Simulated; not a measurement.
Cs₂TiBr₆ (vacancy-ordered double perovskite) was relaxed with 4 functionals, cell and atoms free, the symmetry of the start kept (meshes: PBE 4×4×4, r2SCAN 4×4×4, PBEsol 4×4×4, LDA 4×4×4). The values are computed, spin-unpolarised.

The LDA result:
```
Cs Ti Br
1.0
     0.00000    5.15234    5.15234
     5.15234    0.00000    5.15234
     5.15234    5.15234    0.00000
Cs Ti Br
2 1 6
Direct
  0.25000 0.25000 0.25000
  0.75000 0.75000 0.75000
  0.00000 0.00000 0.00000
  0.24107 0.75893 0.75893
  0.24107 0.75893 0.24107
  0.75893 0.24107 0.75893
  0.75893 0.24107 0.24107
  0.75893 0.75893 0.24107
  0.24107 0.24107 0.75893
```

Space group Fm-3m (No. 225), cubic; conventional cell a = 10.305 Å, 30.39 Å³ an atom. Cs is surrounded by 12 Br at 3.64 Å; Ti is surrounded by 6 Br at 2.48 Å; Br is surrounded by 1 Ti at 2.48 Å and 4 Cs at 3.64 Å.

(1) Order the functionals by the relaxed volume, smallest first.
A. r2SCAN
B. PBEsol
C. PBE
D. LDA

(2) How does the cell change with PBEsol?

(3) What lattice does PBE give?

(4) Held at the r2SCAN cell, what mean stress do LDA and PBE find, and does its sign point to their own minimum?

(5) How do the relaxed cells compare with measured ones?

## Answers

(1) D (30.39 Å³/atom), B (33.41 Å³/atom), A (35.28 Å³/atom), C (37.76 Å³/atom).

(2) a = 10.635 Å; the volume differs by +9.9 % from LDA's. Cs has 12 Br at 3.76 Å; Ti has 6 Br at 2.50 Å; Br has 1 Ti at 2.50 Å and 4 Cs at 3.76 Å.

(3) a = 11.077 Å; the volume differs by +24.2 % from LDA's. Cs is surrounded by 12 Br at 3.92 Å; Ti is surrounded by 6 Br at 2.54 Å; Br is surrounded by 1 Ti at 2.54 Å and 4 Cs at 3.92 Å.

(4) Yes. LDA -2.34 GPa, and its relaxed volume is -13.8 % from r2SCAN's; PBE +0.80 GPa, and its relaxed volume is +7.0 % from r2SCAN's. Compression counts positive, so a positive stress asks for a larger cell.

(5)
Calculation and measurement side by side:
- Lattice constant a, measured 10.65 Å: PBE 11.077 (+4.0 %), r2SCAN 10.830 (+1.7 %), PBEsol 10.635 (-0.1 %), LDA 10.305 (-3.2 %). Source: 10.65 Å (cubic lattice parameter; powder XRD, Bragg's law; powder; From Bragg's law on powder peak position, apparently the (222) reflection, not a full refinement; “Enhancing Stability of Microwave‐Synthesized Cs2SnxTi1‐xBr6 Perovskite by Cation Mixing”, 2024, pmc:12051252).
The calculated lattice is static; the measured one holds thermal expansion and zero-point motion. Reports marked as nanostructured, strained, doped, implanted or mixed samples, and transport gaps, were set aside.

Spin-orbit coupling is left out.

Wall-clock times with 9 atoms in the input: LDA single point, 3.8 s; PBE band structure, 9 s; LDA relaxation, 13 s; PBEsol relaxation, 14 s; PBE relaxation, 17 s; r2SCAN relaxation, 26 s. They ran on 4 threads of Arm Neoverse V1. Launch command: `dft run input.yaml --threads 4 --pin off --max-ram 7372MiB --backend cpu --events-out ev --progress --plain --runs-dir out`. Each time covers all that its run computed. The hosts were shared with other jobs. The program was a development build.
